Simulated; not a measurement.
What moves the pressure of HgTe?

```xyz
2
Lattice="0.0000 2.9215 2.9215 2.9215 0.0000 2.9215 2.9215 2.9215 0.0000" Properties=species:S:1:pos:R:3 pbc="T T T"
Hg    0.0000    0.0000    0.0000
Te    2.9215    2.9215    2.9215
```

Atom numbers follow the list: Hg1, Te2.

Conventional cell: a = 5.843 Å, b = 5.843 Å, c = 5.843 Å, α = 90.00°, β = 90.00°, γ = 90.00°. Around Hg (atom 1) lie 6 Te at 2.92 Å. Around Te (atom 2) lie 6 Hg at 2.92 Å.

The cell comes from COD entry 1538296, which wasn't checked; take it as a given geometry.

All numbers below come from DFT, PBE, all-electron LAPW, scalar-relativistic.

The runs use a Γ-centred 12×12×12 k mesh, Fermi–Dirac smearing of 0.08 eV, basis error target 1 meV/atom, no spin polarisation.

Spin–orbit coupling is off unless a change turns it on.

In this reference run the pressure is 10.5 GPa (positive in compression). Each change below is made alone, on the same k mesh, with fractional coordinates held unless an atom is moved; x, y and z are the Cartesian axes.

Task: Order the changes by the shift of the pressure, most negative first.
A. functional pbesol
B. functional r2scan
C. volume scaled by 0.98
D. volume scaled by 1.02
E. spin-orbit coupling on
F. functional lda

Result: F (-6.5 GPa), A (-4.4 GPa), D (-1.8 GPa), B (-1.1 GPa), E (-0.5 GPa), C (+2.1 GPa).

Timing: 7 timed runs behind this (inputs of 2 atoms) took 19 s to 3.2 min of wall time each (median 26 s), on one thread of Intel Xeon Platinum 8488C (Sapphire Rapids), where recorded. Launch command of the longest: `dft run input.yaml --threads 1 --pin off --max-ram 2048MiB --backend cpu --events-out ev --progress --plain --runs-dir out`. Some hosts were shared, and the program was a development build.
